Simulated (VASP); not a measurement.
Wanted: the native input for a VASP 6.6.1 run.

* Task: band structure
* Functional: PBEsol
* Potentials or basis: VASP PAW PBE potentials, release 64 (Ca_sv, S)
* Cutoff: 520 eV
* k mesh: 8 × 8 × 8
* Occupations: gaussian, width 0.02 eV
* Spin: no spin polarisation
* Ladder: gaps
* Further INCAR settings: ALGO = Normal; EDIFF = 1e-06

Crystal: CaS (Oldhamite).

```
Ca S
1.0
     0.00000    2.84300    2.84300
     2.84300    0.00000    2.84300
     2.84300    2.84300    0.00000
Ca S
1 1
Direct
  0.00000 0.00000 0.00000
  0.50000 0.50000 0.50000
```

These files were run (other wordings do the same):

POSCAR

```
CaS
1.0
    0.0000000000      2.8430000000      2.8430000000
    2.8430000000      0.0000000000      2.8430000000
    2.8430000000      2.8430000000      0.0000000000
Ca S
1 1
Direct
    0.0000000000      0.0000000000      0.0000000000
    0.5000000000      0.5000000000      0.5000000000
```

INCAR.step1

```
SYSTEM = CaS
PREC = Accurate
ENCUT = 520
EDIFF = 1E-6
ISMEAR = 0
SIGMA = 0.02
LREAL = .FALSE.
LASPH = .TRUE.
NELM = 80
ALGO = Normal
ISIF = 2
LWAVE = .FALSE.
LCHARG = .TRUE.
GGA = PS
```

KPOINTS.step1

```
Automatic mesh
0
G
  8 8 8
  0 0 0
```

INCAR.step2

```
SYSTEM = CaS
PREC = Accurate
ENCUT = 520
EDIFF = 1E-6
ISMEAR = 0
SIGMA = 0.05
LREAL = .FALSE.
LASPH = .TRUE.
NELM = 80
ALGO = Normal
ISIF = 2
LWAVE = .FALSE.
LCHARG = .FALSE.
GGA = PS
ICHARG = 11
```

KPOINTS.step2

```
path GXWKGLUWLK,UX
15
line-mode
reciprocal
 0.0000000000  0.0000000000  0.0000000000  G
 0.5000000000  0.0000000000  0.5000000000  X

 0.5000000000  0.0000000000  0.5000000000  X
 0.5000000000  0.2500000000  0.7500000000  W

 0.5000000000  0.2500000000  0.7500000000  W
 0.3750000000  0.3750000000  0.7500000000  K

 0.3750000000  0.3750000000  0.7500000000  K
 0.0000000000  0.0000000000  0.0000000000  G

 0.0000000000  0.0000000000  0.0000000000  G
 0.5000000000  0.5000000000  0.5000000000  L

 0.5000000000  0.5000000000  0.5000000000  L
 0.6250000000  0.2500000000  0.6250000000  U

 0.6250000000  0.2500000000  0.6250000000  U
 0.5000000000  0.2500000000  0.7500000000  W

 0.5000000000  0.2500000000  0.7500000000  W
 0.5000000000  0.5000000000  0.5000000000  L

 0.5000000000  0.5000000000  0.5000000000  L
 0.3750000000  0.3750000000  0.7500000000  K

 0.6250000000  0.2500000000  0.6250000000  U
 0.5000000000  0.0000000000  0.5000000000  X
```

Potentials or basis: VASP PAW PBE potentials, release 64 (Ca_sv, S).

Command:

```sh
$ cat potpaw_PBE.64/Ca_sv/POTCAR potpaw_PBE.64/S/POTCAR > POTCAR
$ cp INCAR.step1 INCAR
$ cp KPOINTS.step1 KPOINTS
$ mpirun -np 1 vasp_std > vasp.out
$ cp INCAR.step2 INCAR
$ cp KPOINTS.step2 KPOINTS
$ mpirun -np 1 vasp_std > vasp.out
```

It gave:

The band gap on the k mesh is 2.22 eV, indirect (least direct gap 3.05 eV) and the band gap along the path is 2.22 eV, indirect (least direct gap 3.05 eV).

Caveat: the log is that of the step along the path at fixed density, whose energy, stress, charges and moments have no meaning.

It took 27 s on 1 thread of Intel(R) Xeon(R) 6975P-C (Granite Rapids), on a shared host, peak memory 0.22 GiB.
